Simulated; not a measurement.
**SnF₃: a bulk modulus from differences**

It was relaxed at this level from a measured cell (COD).

Level of theory: DFT PBE, scalar-relativistic, plane waves, PAW. The final run on the 8-atom cell used 420 eV, a Γ-centred 6×6×6 mesh, 0.02 eV smearing and no spin polarisation.

```cif
data_structure
_symmetry_space_group_name_H-M 'P 1'
_symmetry_Int_Tables_number 1
_cell_length_a 6.2228
_cell_length_b 6.2228
_cell_length_c 6.2228
_cell_angle_alpha 60.000
_cell_angle_beta 60.000
_cell_angle_gamma 60.000
_cell_volume 170.39
loop_
_atom_site_label
_atom_site_type_symbol
_atom_site_fract_x
_atom_site_fract_y
_atom_site_fract_z
_atom_site_occupancy
Sn1 Sn 0.00000 0.00000 0.00000 1
Sn2 Sn 0.50000 0.50000 0.50000 1
F1 F 0.72805 0.27195 0.27195 1
F2 F 0.27195 0.72805 0.27195 1
F3 F 0.27195 0.72805 0.72805 1
F4 F 0.72805 0.27195 0.72805 1
F5 F 0.27195 0.27195 0.72805 1
F6 F 0.72805 0.72805 0.27195 1
```

The cell was set to several volumes, with shape and atoms relaxed at each where symmetry leaves them free. Pressure is positive in compression, and energies count from the lowest row.

| row | V (Å³/atom) | P (GPa) | ΔE (meV/atom) | gap on mesh (eV) |
| --- | --- | --- | --- | --- |
| 1 | 18.743 | 8.91 | 62.6 | 2.09 |
| 2 | 19.382 | 6.04 | 33.0 | 2.29 |
| 3 | 20.021 | ? | ? | ? |
| 4 | 20.660 | 1.68 | 3.3 | 2.68 |
| 5 | 21.299 | 0.03 | 0.0 | 2.85 |
| 6 | 21.938 | -1.29 | 2.6 | 3.02 |
| 7 | 22.577 | -2.39 | 10.0 | 3.17 |
| 8 | 23.429 | -3.54 | 25.9 | 3.36 |

Task: Find B = −V·ΔP/ΔV from rows 4 and 6 and from rows 1 and 2, and from the two its slope B′ and its value B0 at zero pressure.

Result: Rows 4 and 6 give −(20.660 + 21.938)/2 × (-1.29 − (1.68))/(21.938 − 20.660) = 49.5 GPa at a mean pressure of 0.19 GPa. Rows 1 and 2 give −(18.743 + 19.382)/2 × (6.04 − (8.91))/(19.382 − 18.743) = 85.6 GPa at a mean pressure of 7.47 GPa. So B′ = (85.6 − 49.5)/(7.47 − (0.19)) = 4.96 and B0 = 49.5 − 4.96 × (0.19) = 48.6 GPa. A third-order Birch–Murnaghan fit to all the energies gives B0 = 48.8 GPa and B′ = 5.4.

Task: Estimate the pressure and energy of row 3.

Result: From row 5, V0 = 21.299 × (1 + (0.03)/48.6) = 21.312 Å³/atom. Murnaghan's form P = (B0/B′)·[(V0/V)^B′ − 1] gives (48.6/4.96) × [(21.312/20.021)^4.96 − 1] = 3.56 GPa; the computed pressure is 3.66 GPa, so the estimate is off by -0.10 GPa. The work of compression from row 4, with the mean of the two pressures, gives ΔE = 3.3 + (3.56 + 1.68)/2 × (20.660 − 20.021)/160.2 × 1000 = 13.8 meV/atom (1 eV/Å³ = 160.2 GPa); the computed value is 13.9 meV/atom.

Task: Fit the gap against pressure through the other rows and estimate it at the computed pressure of row 3.

Result: Over the 7 rows the mean pressure is 1.3486 GPa and the mean gap is 2.780 eV. The sums of products of deviations are S_xx = 125.9 and S_xy = -12.57, so the slope is -12.57/125.9 = -0.09984 (r = -0.99, rms misfit 0.06 eV). At 3.66 GPa the line gives 2.780 + (-0.09984) × (3.66 − 1.3486) = 2.55 eV. The computed value is 2.49 eV, so the line is off by +0.06 eV, no more than the largest miss among the fitted rows (0.09 eV).

Kohn–Sham gaps at this level usually fall short of measured ones. All volumes keep the k mesh of the relaxed cell. Symmetry constrained the relaxation, so the result can be a saddle point.

Wall time of the runs with 8 atoms in the input, where recorded: PBE cell relaxation, 12 s; PBE relaxation (7 runs), 12 to 19 s each. They ran on one thread of AMD EPYC 7R43 (Zen 3). Launch command: `dft run input.yaml --threads 1 --pin off --max-ram 2560MiB --backend cpu --events-out ev --progress --plain --runs-dir out`. Each time covers all that its run computed. The hosts were shared, so the times are rough. The program was a development build.
